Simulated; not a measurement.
Runs of the program on InTe. The structure is cubic, space group Pm-3m (No. 221). The conventional cell has a = 3.882 Å, b = 3.882 Å, c = 3.882 Å, α = 90.00°, β = 90.00°, γ = 90.00°. Around Te (site symmetry m-3m) lie 8 In at 3.36 Å. In (site symmetry m-3m) has 8 Te at 3.36 Å as nearest neighbours. The cell comes from a database or a generator and needn't be the stable form of this composition.

```tsv
task	level	cell	cutoff (eV)	points for each segment of the path	gap on the mesh (eV)	pressure (GPa)	relaxed volume (Å³/atom)
single point	r2SCAN0	as given	500	-	none	-0.6	-
single point	PBEsol0	as given	420	-	none	-3.4	-
band structure	HSE03	as given	420	4	none	-0.8	-
band structure	HSEsol	as given	420	4	none	-2.7	-
relaxation of cell and atoms	HSE06	relaxed	420	-	none	0.0	28.40
relaxation of cell and atoms	HSEsol	relaxed	420	-	none	0.0	(a)
band structure	HSE06	as given	420	4	none	-0.8	-
single point	r2SCAN50	as given	500	-	none	(b)	-
```

Alike in all rows: potentials or basis built-in PAW; no spin polarisation; k mesh 4 × 4 × 4; smearing fermi-dirac 0.05 eV; the mesh is coarse, so values aren't converged.

**Question.** Estimate the missing entries.

**Answer.** (a) 27.27; (b) -1.6.

Caveats: all runs use coarse meshes; the PAW data sets come from PBE, with cores solved anew for the run's functional, which leaves a small shift of forces and pressure; the thresholds are loose for stress (some runs); spin-orbit coupling is left out, which moves the levels of the heavy elements (some runs); the plane-wave basis is chosen anew once the cell has moved, so the energies of steps on either side of that aren't comparable (some runs).

A k mesh can miss the band edges, and the runs leave out spin-orbit coupling on In, Te.

A gap of «none» marks a metal or a gap under the smearing width.

Run times: 8 timed runs behind this (inputs of 2 atoms) needed 16 to 65 s of wall time each (median 34 s), on one NVIDIA H100 GPU, with 2 threads of AMD EPYC 7R13 (Zen 3). For example: PBEsol0 single point, 16 s; HSE06 band structure, 21 s; HSEsol band structure, 33 s; r2SCAN50 single point, 35 s; HSEsol cell relaxation, 63 s; HSE06 cell relaxation, 65 s. The times give a sense of scale, and aren't a controlled comparison. The hosts were shared, so the times are rough. The program was a development build.
